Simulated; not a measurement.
Crystal: GeS2.

```
Ge S
1.0
     3.48735    0.00000    0.00000
     0.00000    3.48735    0.00000
     0.00000    0.00000   11.38043
Ge S
2 4
Cartesian
  1.7437 1.7437 0.0000
  0.0000 0.0000 5.6902
  1.7437 0.0000 1.4050
  1.7437 0.0000 7.0952
  0.0000 1.7437 4.2852
  0.0000 1.7437 9.9754
```

Measurements of this composition are mostly on another form, of space group No. 14.

Program: an electronic-structure code. Alike in all runs: potentials or basis built-in PAW; no spin polarisation; cell as given.

Task: Order these runs on this cell by their band gap on the k mesh, lowest first.
A. level r2SCAN; k mesh 8 × 8 × 3; cutoff (eV) 500; smearing fermi-dirac 0.05 eV; points for each segment of the path 14
B. level PBE; k mesh 8 × 8 × 2; cutoff (eV) 420; smearing fixed
C. level LDA; k mesh 8 × 8 × 3; cutoff (eV) 420; smearing fermi-dirac 0.05 eV; points for each segment of the path 14

Result: C (0.90 eV), B (1.13 eV), A (1.53 eV).

A k mesh can miss the band edges.

Run times: 3 timed runs behind this (inputs of 6 atoms) took 26 s to 1.8 min of wall time each, on one thread of Intel Xeon at 2.3 GHz. The hosts were shared with other jobs. The program was a development build.
